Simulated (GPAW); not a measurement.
Runs of GPAW 26.7.0 on Fe3Ge. It takes space group Fm-3m (No. 225, cubic). The conventional cell has a = 5.751 Å, b = 5.751 Å, c = 5.751 Å, α = 90.00°, β = 90.00°, γ = 90.00°. Ge (site symmetry m-3m) has 8 Fe at 2.49 Å as nearest neighbours. Fe (site symmetry -43m) has 4 Ge at 2.49 Å and 4 Fe at 2.49 Å as nearest neighbours. Fe (site symmetry m-3m) has 8 Fe at 2.49 Å as nearest neighbours. The cell comes from a database or a generator and needn't be the stable form of this composition.

| level | gap on the mesh (eV) | pressure (GPa) | moment (μB) | relaxed volume (Å³/atom) |
| --- | --- | --- | --- | --- |
| PBEsol+D3 | none | -0.1 | 5.06 | 11.06 |
| PBEsol+D4 | none | -0.1 | 5.09 | 11.14 |
| PBEsol+D3(BJ) | none | -0.1 | (b) | 11.03 |
| PBEsol | none | -0.1 | 5.13 | 11.30 |
| PBEsol+D3(BJ)+ATM | none | -0.1 | (a) | 11.09 |

Alike in all rows: task relaxation of cell and atoms; potentials or basis PAW data sets generated in the run's folder for this functional, pw; spin collinear, ferromagnetic start; cell relaxed; k mesh 7 × 7 × 7; cutoff (eV) 600; smearing fermi-dirac 0.05 eV.

**Question.** Estimate the missing entries.

**Answer.** (a) 5.07; (b) 5.05.

Caveats: each step starts from the last one's moments, so a moment once lost doesn't come back; the real-space grid changes only in steps as the cell moves; pairwise dispersion overbinds metals, which lowers pressure and volume (some runs).

A k mesh can miss the band edges, and the runs leave out spin-orbit coupling on Ge.

A gap of «none» marks a metal or a gap under the smearing width.

Run times: 5 timed runs behind this (inputs of 4 atoms) took 5.3 to 9.5 min of wall time each (median 5.6 min), on one thread of Intel Xeon Platinum 8259CL (Skylake/Cascade Lake). Of these: PBEsol+D3(BJ) cell relaxation, 5.3 min; PBEsol+D3 cell relaxation, 5.4 min; PBEsol cell relaxation, 5.6 min; PBEsol+D4 cell relaxation, 9.5 min. This isn't a like-for-like benchmark. The hosts were shared, so the times are rough.
